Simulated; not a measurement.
**AlAs: response to strain**

AlAs is deformed so: xy engineering shear strain of +4 %. What stress and forces result, by LAPW, PAW and all-electron datasets made for the crystal?

Computed with an electronic-structure code (DFT PBE, scalar-relativistic, unless a step's input says otherwise).

2 further runs of the same task are left out: 2 that didn't finish.

### Step 1. The starting structure

The structure is cubic, space group F-43m (No. 216). Conventional cell: a = 5.661 Å, b = 5.661 Å, c = 5.661 Å, α = 90.00°, β = 90.00°, γ = 90.00°. Around Al (site symmetry -43m) lie 4 As at 2.45 Å. As (site symmetry -43m) is surrounded by 4 Al at 2.45 Å.

Structure file:

```xyz
2
Lattice="0.0000 2.8304 2.8304 2.8304 0.0000 2.8304 2.8304 2.8304 0.0000" Properties=species:S:1:pos:R:3 pbc="T T T"
Al    0.0000    0.0000    0.0000
As    4.2456    4.2456    4.2456
```

Atoms are numbered in the order of the input: Al1, As2.

### Step 2. After the deformation

Space group F-43m before, Imm2 after.

### Step 3. All-electron LAPW

File input.yaml:

```yaml
crystal:
  lattice:
    - [0.056608, 2.8304, 2.8304]
    - [2.8304, 0.056608, 2.8304]
    - [2.887008, 2.887008, 0.0]
  atoms:
    - { symbol: Al, position: [0.0, 0.0, 0.0] }
    - { symbol: As, position: [0.75, 0.75, 0.75] }
kpoints:
  mp_grid: { grid: [10, 10, 10] }
scf:
  occupations: { method: fermi_dirac, width: 0.05 }
hamiltonian:
  xc: pbe
  pseudopotentials: { kind: all_electron, lapw: { basis_error: 0.0005 } }
output:
  forces: true
  stress: true
  eigenvalues: true
```

Run with:

```bash
$ dft run input.yaml --threads 1 --pin off --max-ram 2048MiB --backend cpu --events-out ev --progress --plain --runs-dir out
```

Log, cut to the lines that bear on the results:

```text
LAPW: plane waves up to 8.739 Å⁻¹, error target 5.0e-4 eV per atom; small_component_spin mean_spin; Al in spheres of 1.127 Å, 11 of its electrons in bands, Dirac shells []; As in spheres of 1.292 Å, 23 of its electrons in bands, Dirac shells []
[...]
Pseudopotentials: kind: all_electron
Pseudopotential: Al, LAPW, valence charge 11, Koelling and Harmon's equation, gaussian nucleus
Pseudopotential: As, LAPW, valence charge 23, Koelling and Harmon's equation, gaussian nucleus
Functional definition: PBE
[...]
Crystal: 2 atoms, lattice volume = 45.331 Å³
Basis set: ecut = 290.94295122879873 eV, 531 PW (Γ), exchange–correlation at level 2
Bands: 21, of which v1, the nominal top of the filled ones, is band 17 counted from 1 (16 counted from 0)
Symmetry: 4 space group operations
Space group: Imm2 (ITA 44), of the structure as read, at distance tolerance 3.6e-5 Å
k-points: 171 of 1000 (time reversal used)
[...]
SCF iter   1: F=—  HF=-68132.612085 eV  |F-HF|=—  |Δ(HF+E_count)|=         —  Δρ=3.62e-2  dr2=8.90e-1  ethr=2.61e-3  ⟨swp⟩=2.0  Hψ=23447  notcnv=0
[...]
the basis was enlarged: its passes take 434.0 KiB over the memory plan, 1 of 1 planned eigensolver slots
[...]
SCF iter   7: F=-68132.397351 eV  HF=-68132.397351 eV  |F-HF|=2.58e-8  |Δ(HF+E_count)|=   6.45e-7  Δρ=6.00e-6  dr2=1.44e-8  ethr=7.75e-10  ⟨swp⟩=3.0  Hψ=10544  notcnv=0
[...]
SCF converged after 7 iterations
Free energy (F): -68132.397351 eV
[...]
E sigma→0 (E₀):  -68132.397351 eV
Entropy (-TS):   -0.000000 eV (-0.000 meV/atom)
Fermi energy:    8.106463 eV
[...]
--- Forces (eV/Å), atoms counted from 1 ---
  atom   1  Al    -0.00000000    -0.00000000    -0.33487470
  atom   2  As     0.00000000     0.00000000     0.33484366
[...]
--- Stress (GPa, compression-positive) ---
        2.743299      -3.153111       0.000000
       -3.153111       2.743299      -0.000000
        0.000000      -0.000000       2.698912
  P = ⅓ Tr σ = 2.7285 GPa (27.285 kbar)
--- Band table (eV; the first three rows and the last of 171) ---
  k-point 0: bands = ["-176.5917", "-119.9676", "-119.9639", "-119.9595", "-95.5057", "-56.9719", "-56.9689", "-56.9657", "-27.0195", "-27.0188", "-27.0173", "-27.0075", "-27.0073", "-4.5101", "7.2925", "7.3511", "7.4412", "9.3701", "11.4000", "11.7191", "11.9408"]
[...]
```

It took 51 s on 1 thread of Arm Neoverse V2, shared host.

This run gives: pressure 2.73 GPa; gap on the k mesh 1.32 eV; largest force 0.335 eV/Å.

### Step 4. Frozen-core PAW

Edit input.yaml of step 3 so:

```diff
@@ -14,3 +14,3 @@
   xc: pbe
-  pseudopotentials: { kind: all_electron, lapw: { basis_error: 0.0005 } }
+  pseudopotentials: { kind: paw }
 output:
@@ -19 +19,6 @@
   eigenvalues: true
+  efg: { contact_densities: true }
+  write_density: true
+  write_potential: true
+  elf: true
+  volumetric_format: npy
```

Run with:

```bash
$ dft run input.yaml --threads 1 --pin off --max-ram 2048MiB --backend cpu --events-out ev --progress --plain --runs-dir out
```

Log, cut to the lines that bear on the results:

```text
[...]
Pseudopotentials: kind: paw
Pseudopotential: Al, paw, valence charge 3, recommended cutoff 420 eV (normal)
Pseudopotential: As, paw, valence charge 15, recommended cutoff 420 eV (normal)
Functional definition: PBE
[...]
Crystal: 2 atoms, lattice volume = 45.331 Å³
Basis set: ecut = 420 eV, 889 PW (Γ), exchange–correlation on 54×54×60 points (8 copies of the dense FFT grid, shifted against one another)
Bands: 13, of which v1, the nominal top of the filled ones, is band 9 counted from 1 (8 counted from 0)
Symmetry: 4 space group operations
Space group: Imm2 (ITA 44), of the structure as read, at distance tolerance 3.6e-5 Å
k-points: 171 of 1000 (time reversal used)
[...]
SCF iter   1: F=—  HF=-5394.585569 eV  |F-HF|=—  |Δ(HF+E_count)|=         —  Δρ=1.66e-3  dr2=2.28e-3  ethr=1.77e-3  ⟨swp⟩=5.6  Hψ=13545  notcnv=0
[...]
Fermi energy:    7.115269 eV
[...]
--- Forces (eV/Å), atoms counted from 1 ---
  atom   1  Al     0.00000000     0.00000000    -0.33532355
  atom   2  As     0.00000000     0.00000000     0.33532484
[...]
--- Stress (GPa, compression-positive) ---
        2.763791      -3.159807      -0.000000
       -3.159807       2.763791      -0.000000
       -0.000000      -0.000000       2.719666
  P = ⅓ Tr σ = 2.7491 GPa (27.491 kbar)
--- PAW observables at the nuclei: V_zz in 10²¹ V/m², potentials from the cell's mean, atoms counted from 1 ---
  atom   1  Al V_zz =    -0.586984   η = 0.9663   by run symmetry: allowed
            electrostatic potential = -1227.599598 V   contact ρ = 10084.963306 e/Å³
  atom   2  As V_zz =    -2.045080   η = 0.9259   by run symmetry: allowed
            electrostatic potential = -4513.356369 V   contact ρ = 235486.331197 e/Å³
--- Band table (eV; the first three rows and the last of 171) ---
  k-point 0: bands = ["-27.9987", "-27.9979", "-27.9961", "-27.9864", "-27.9861", "-5.4984", "6.2999", "6.3589", "6.4495", "8.3787", "10.4127", "10.7317", "10.9528"]
[...]
```

Run time: 10 s. Hardware: 1 thread of Arm Neoverse V2, shared host.

In short: pressure 2.75 GPa; gap on the k mesh 1.32 eV; largest force 0.335 eV/Å; Vzz Al1 -0.59 (η = 0.97), As2 -2.05 (η = 0.93) (10²¹ V/m²).

The fields are shown in the conventional cell of this run's space group, carried over from its grid by interpolation.

Density in a lattice plane of the grid's cell (edges 3.92 and 5.66 Å, at 0.000 of the third edge), which holds Al and As.

Values in e/Å³, 12 rows by 8 columns:
```
 0.10  0.22  0.42  0.51  0.61  0.51  0.42  0.22
 0.19  0.29  0.57  2.11  7.23  2.11  0.57  0.29
 0.12  0.20  0.54  7.02 30.80  7.02  0.54  0.20
 0.06  0.11  0.34  2.02  7.33  2.02  0.34  0.11
 0.03  0.05  0.15  0.39  0.60  0.39  0.15  0.05
 0.02  0.03  0.06  0.12  0.16  0.12  0.06  0.03
 0.02  0.03  0.03  0.05  0.05  0.05  0.03  0.03
 0.05  0.04  0.03  0.02  0.02  0.02  0.03  0.04
 0.11  0.08  0.05  0.02  0.02  0.02  0.05  0.08
 0.17  0.14  0.08  0.04  0.02  0.04  0.08  0.14
 0.09  0.12  0.13  0.08  0.06  0.08  0.13  0.12
 0.06  0.11  0.23  0.19  0.18  0.19  0.23  0.11
```
Columns run along the first of these edges and rows up along the second, over one cell in 8 and 12 even steps from the bottom left corner. Atoms in the plane (fractional): Al at (0.00, 0.00), As at (0.50, 0.75).

ELF in the same plane.

Ten even steps from ' ' (0.01) to '@' (0.92):
```
..  --%%@@@@%%######%%@@@@%%--  
  ::##@@@@@@%%##**##%%@@@@@@##::
--++%%@@@@%%##++==++##%%@@@@%%++
==++%%@@%%##==::..::==##%%@@%%++
::==**####**--..::..--**####**==
..::==******==::..::==******==::
  ..--++******++==++******++--..
    ..--++****######****++--..  
      ::==++**######**++==::    
        ..--++******++--..      
          ..::------::..        
                ..              
                                
......                      ....
::::::..                  ..::::
====--::..              ..::--==
------::::..          ..::::----
    ..::::::..........::::::..  
      ::======------======::    
::..  ==######******######==  ..
```
Columns run along the first of these edges and rows up along the second, over one cell in 16 and 20 even steps from the bottom left corner. Atoms in the plane (fractional): Al at (0.00, 0.00), As at (0.50, 0.75).

Both are smooth fields of the valence electrons: close to the nuclei they are not physical.

Maxima of ELF outside the ion cores: 0.92 on the Al–As line, 0.9 Å from Al.

### Step 5. Datasets made for this crystal

Edit input.yaml of step 4 so:

```diff
@@ -14,3 +14,3 @@
   xc: pbe
-  pseudopotentials: { kind: paw }
+  pseudopotentials: { kind: all_electron, datasets: crystal }
 output:
@@ -20,5 +20 @@
   efg: { contact_densities: true }
-  write_density: true
-  write_potential: true
-  elf: true
-  volumetric_format: npy
```

Run with:

```bash
$ dft run input.yaml --threads 1 --pin off --max-ram 2048MiB --backend cpu --events-out ev --progress --plain --runs-dir out
```

Log, cut to the lines that bear on the results:

```text
[...]
Pseudopotentials: kind: all_electron
Pseudopotential: Al, paw, valence charge 11, recommended cutoff 180 eV (normal), Koelling and Harmon's equation, gaussian nucleus
Pseudopotential: As, paw, valence charge 15, recommended cutoff 180 eV (normal), Koelling and Harmon's equation, gaussian nucleus
Functional definition: PBE
[...]
Crystal: 2 atoms, lattice volume = 45.331 Å³
Basis set: ecut = 180 eV, 259 PW (Γ), exchange–correlation on 48×48×48 points (8 copies of the dense FFT grid, shifted against one another)
Bands: 8, of which v1, the nominal top of the filled ones, is band 4 counted from 1 (3 counted from 0)
Symmetry: 4 space group operations
Space group: Imm2 (ITA 44), of the structure as read, at distance tolerance 3.6e-5 Å
k-points: 171 of 1000 (time reversal used)
[...]
--- Forces (eV/Å), atoms counted from 1 ---
  atom   1  Al     0.00000000     0.00000000    -0.33493349
  atom   2  As     0.00000000     0.00000000     0.33493333
[...]
--- Stress (GPa, compression-positive) ---
        2.741107      -3.153328      -0.000000
       -3.153328       2.741107      -0.000000
       -0.000000      -0.000000       2.696788
  P = ⅓ Tr σ = 2.7263 GPa (27.263 kbar)
  It holds what live shells' own plane waves past their cutoff add
--- PAW observables at the nuclei: V_zz in 10²¹ V/m², potentials from the cell's mean, atoms counted from 1 ---
  atom   1  Al V_zz =    -0.575343   η = 0.9676   by run symmetry: allowed
            electrostatic potential = -1227.484654 V   contact ρ = 10091.103246 e/Å³
  atom   2  As V_zz =    -2.029175   η = 0.9262   by run symmetry: allowed
            electrostatic potential = -4513.278070 V   contact ρ = 235557.674263 e/Å³
--- Band table (eV; the first three rows and the last of 171) ---
  k-point 0: bands = ["-4.5100", "7.2926", "7.3511", "7.4412", "9.3703", "11.4001"]
[...]
```

Wall time 11 s (1 thread of Arm Neoverse V2, shared host).

This run gives: pressure 2.73 GPa; gap on the k mesh 1.32 eV; largest force 0.335 eV/Å; Vzz Al1 -0.58 (η = 0.97), As2 -2.03 (η = 0.93) (10²¹ V/m²).

### Step 6. Side by side

Stress (GPa, compression positive):

```csv
method,xx,yy,zz,yz,xz,xy
LAPW,2.74,2.74,2.70,0.00,0.00,-3.15
PAW,2.76,2.76,2.72,0.00,0.00,-3.16
crystal datasets,2.74,2.74,2.70,0.00,0.00,-3.15
```

Forces (eV/Å):

```csv
atom,LAPW x,LAPW y,LAPW z,PAW x,PAW y,PAW z,crystal datasets x,crystal datasets y,crystal datasets z
Al1,0.000,0.000,-0.335,0.000,0.000,-0.335,0.000,0.000,-0.335
As2,0.000,0.000,0.335,0.000,0.000,0.335,0.000,0.000,0.335
```

| method | pressure (GPa) | gap on the k mesh (eV) | largest force (eV/Å) | Vzz Al1 (10²¹ V/m²) | Vzz As2 (10²¹ V/m²) | SCF cycles, all passes | time |
| --- | --- | --- | --- | --- | --- | --- | --- |
| LAPW | 2.73 | 1.32 | 0.335 | – | – | 7 | 51 s |
| PAW | 2.75 | 1.32 | 0.335 | -0.59 | -2.05 | 6 | 10 s |
| crystal datasets | 2.73 | 1.32 | 0.335 | -0.58 | -2.03 | 8 | 11 s |

### Step 7. Results

| quantity | value |
| --- | --- |
| pressure | LAPW 2.73, PAW 2.75, crystal datasets 2.73 GPa |
| largest shear or deviatoric stress (LAPW) | 3.15 GPa |

What this shows: The largest part of the stress beyond the pressure is 3.15 GPa in size, in the xy component; the atoms are carried along and not relaxed. No run of the undeformed cell stands beside it, so the pressure holds what the given cell had before the change. PAW: stress within 0.02 GPa of LAPW, forces within 1 meV/Å. Crystal datasets: stress within 0.01 GPa of LAPW, forces within 1 meV/Å.
